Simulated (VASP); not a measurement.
A run of VASP 6.6.1:

POSCAR

```
PbO
1.0
    3.9900000000      0.0000000000      0.0000000000
    0.0000000000      3.9900000000      0.0000000000
    0.0000000000      0.0000000000      5.0100000000
Pb O
2 2
Direct
    0.5000000000      0.0000000000      0.7600000000
    0.0000000000      0.5000000000      0.2400000000
    0.5000000000      0.5000000000      0.0000000000
    0.0000000000      0.0000000000      0.0000000000
```

Contents of INCAR.step1:

```
ALGO = Normal
EDIFF = 1E-5
ENCUT = 520
GGA = PE
ISIF = 2
ISMEAR = -1
LASPH = True
LREAL = False
LWAVE = True
NBANDS = 28
NELM = 80
PREC = Accurate
SIGMA = 0.05
```

The input INCAR.step2:

```
AEXX = 0.5
ALGO = Normal
EDIFF = 1E-7
ENCUT = 520
GGA = PE
HFSCREEN = 0.2
ISIF = 2
ISMEAR = -1
ISTART = 1
LASPH = True
LCHARG = False
LHFCALC = True
LREAL = False
LWAVE = False
NBANDS = 28
NELM = 80
PREC = Accurate
PRECFOCK = Fast
SIGMA = 0.05
```

File KPOINTS:

```
k-points
0
Gamma
  4 4 3
```

Potentials or basis: VASP PAW PBE potentials, release 64 (Pb_d, O).

Run with:

```bash
$ cat potpaw_PBE.64/Pb_d/POTCAR potpaw_PBE.64/O/POTCAR > POTCAR
$ cp INCAR.step1 INCAR
$ mpirun -np 1 vasp_std > vasp.out
$ cp INCAR.step2 INCAR
$ mpirun -np 1 vasp_std > vasp.out
```

Hardware: 1 thread of Intel(R) Xeon(R) 6975P-C (Granite Rapids), on a shared host.

Q: Estimate the wall time of this run.

A: Run time: 9 min on 1 thread of Intel(R) Xeon(R) 6975P-C (Granite Rapids), on a shared host, peak memory 0.3 GiB. Counts: scf iterations 16, k points 12.
